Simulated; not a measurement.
The system is CaAs2Pd2.

```
Pd As Ca
1.0
    -2.15490    2.15490    5.11336
     2.15490   -2.15490    5.11336
     2.15490    2.15490   -5.11336
Pd As Ca
2 2 1
Direct
  0.25000 0.75000 0.50000
  0.75000 0.25000 0.50000
  0.62025 0.62025 0.00000
  0.37975 0.37975 0.00000
  0.00000 0.00000 0.00000
```

The cell is a database's computed one.

Program: an electronic-structure code. Alike in all runs: potentials or basis built-in PAW; cell as given; cutoff (eV) 420.

Problem. Order these runs on this cell by their pressure, lowest first.
A. level PBEsol; spin SOC, no magnetisation; k mesh 7 × 7 × 7; smearing fermi-dirac 0.05 eV; points for each segment of the path 14
B. level PBE; spin off; k mesh 9 × 9 × 9; smearing gaussian 0.011 eV
C. level revPBE; spin off; k mesh 9 × 9 × 9; smearing fermi-dirac 0.05 eV; points for each segment of the path 14
D. level LDA; spin off; k mesh 9 × 9 × 9; smearing fermi-dirac 0.05 eV; points for each segment of the path 14
E. level BLYP; spin off; k mesh 9 × 9 × 9; smearing fermi-dirac 0.05 eV; points for each segment of the path 14

Solution. D (-5.7 GPa), A (-2.7 GPa), B (2.1 GPa), C (4.0 GPa), E (8.0 GPa).

Caveats: the PAW data sets come from PBE, with cores solved anew for the run's functional, which leaves a small shift of forces and pressure (some runs).

Wall-clock times with 5 atoms in the input: PBE single point, 5.6 s; BLYP band structure, 8 s; revPBE band structure, 9.7 s; LDA band structure, 14 s; PBEsol band structure with spin-orbit coupling, 82 s. They ran on 2 threads of AMD EPYC 9R45 (Zen 5) or Intel Xeon Platinum 8488C (Sapphire Rapids). The times give a sense of scale, and aren't a controlled comparison. The hosts were shared, and the program was a development build.
